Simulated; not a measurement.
Sr$_{2}$ZnN$_{2}$

```xyz
5
Lattice="-1.9284 1.9284 6.4675 1.9284 -1.9284 6.4675 1.9284 1.9284 -6.4675" Properties=species:S:1:pos:R:3 pbc="T T T"
Sr    0.0000    0.0000    4.4095
Sr    0.0000    0.0000    8.5255
Zn    0.0000    0.0000    0.0000
N     0.0000    0.0000    1.8743
N     0.0000    0.0000   11.0607
```

Atom numbers follow the list: Sr1, Sr2, Zn3, N4, N5.

The cell is COD entry 1005019, as deposited and not checked against the literature; nothing was relaxed.

Methods: DFT, PBE, all-electron LAPW, scalar-relativistic; DFT, PBE, PAW with the program's default frozen-core files, scalar-relativistic.

For LAPW: a Γ-centred 7×7×9 k mesh, Fermi–Dirac smearing of 0.01 eV, basis error target 0.5 meV/atom, no spin polarisation; this mesh doesn't keep the crystal's whole symmetry, which leaves small spurious terms. PAW takes a cutoff of 420 eV at this cell. The runs share mesh, smearing and spin set-up. Values come from LAPW unless marked.

| Quantity | Value |
| --- | --- |
| Pressure at this cell | -0.36 GPa |
| Band gap | 0.71 eV, direct at Γ |
| Stress xx, yy, zz (compression positive) | 0.83, 0.83, -2.74 GPa |
| Largest force | 0.588 eV/Å on N4 |
| Löwdin charges (with 0.92 e of the cell spilling out of the atomic basis, so their sizes and signs hang on that basis) | Sr1 1.52, Zn3 1.13, N4 -1.63 e |
| Bader charges (from the PAW run) | Sr1 +1.41, Zn3 +0.46, N4 -1.64 e |
| Volume per atom | 19.24 Å³ |

Time and hardware: of two timed runs behind this (inputs of 5 atoms), the shorter took 27 s of wall time and the longer 5.4 min, on 2 threads (processor not recorded). The program was a development build.
